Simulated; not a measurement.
Density of states of Be5Au (F-43m, a = 6.113 Å, b = 6.113 Å, c = 6.113 Å, α = 90.00°, β = 90.00°, γ = 90.00°), in states per eV and primitive cell, averaged over bins of 0.4 eV. All numbers below come from DFT PBE, scalar-relativistic, plane waves, PAW.

Plane waves to 420 eV, a k mesh through Γ of 10×10×10 on the computed 6-atom cell and Gaussian smearing (0.10 eV); no spin polarisation.

The cell is relaxed at this level. The states (both spins) are summed by tetrahedra on a 15×15×15 mesh at the self-consistent density. Energies are bin centres; the table starts no lower than −8 eV and ends at 6 eV, or lower where the solved bands end.

It is a metal at this level.

```tsv
E − E_F (eV)	total	Au 5d	Be 2s	Au 6s
-7.85	3.94	2.15	1.53	0.10
-7.45	3.48	2.62	0.63	0.07
-7.05	4.76	3.88	0.48	0.17
-6.65	6.30	5.43	0.31	0.34
-6.25	5.01	4.40	0.21	0.26
-5.85	2.15	1.22	0.52	0.25
-5.45	0.77	0.26	0.27	0.15
-5.05	1.28	0.44	0.54	0.12
-4.65	1.85	0.52	0.87	0.11
-4.25	1.88	0.46	0.88	0.07
-3.85	2.35	0.47	1.07	0.05
-3.45	1.97	0.26	0.68	0.08
-3.05	1.60	0.17	0.49	0.09
-2.65	2.23	0.16	0.50	0.08
-2.25	1.42	0.08	0.23	0.05
-1.85	0.70	0.04	0.09	0.03
-1.45	0.72	0.07	0.15	0.02
-1.05	0.62	0.09	0.21	0.01
-0.65	0.72	0.08	0.19	0.01
-0.25	0.85	0.07	0.16	0.01
0.15	1.03	0.07	0.15	0.01
0.55	1.06	0.07	0.19	0.01
0.95	0.69	0.05	0.20	0.01
1.35	0.93	0.05	0.31	0.03
1.75	1.71	0.06	0.54	0.11
2.15	1.63	0.05	0.46	0.12
2.55	2.33	0.08	0.58	0.10
2.95	1.62	0.04	0.36	0.04
3.35	1.86	0.04	0.51	0.12
3.75	2.31	0.06	0.75	0.10
4.15	1.84	0.04	0.49	0.07
4.55	1.78	0.03	0.43	0.05
4.95	2.65	0.04	0.56	0.06
5.35	2.39	0.03	0.37	0.03
5.75	1.77	0.02	0.30	0.03
```

The columns after the total are the Löwdin projections on the occupied valence shells of the potentials. The rest of the total lies in shells that are empty in the free atom, which aren't projected, and between the atoms.

Spin-orbit coupling is left out, which matters for the bands of heavy elements.

Cost: 1 run of about 2.2 core-minutes, on Arm Neoverse V1 (shared hosts).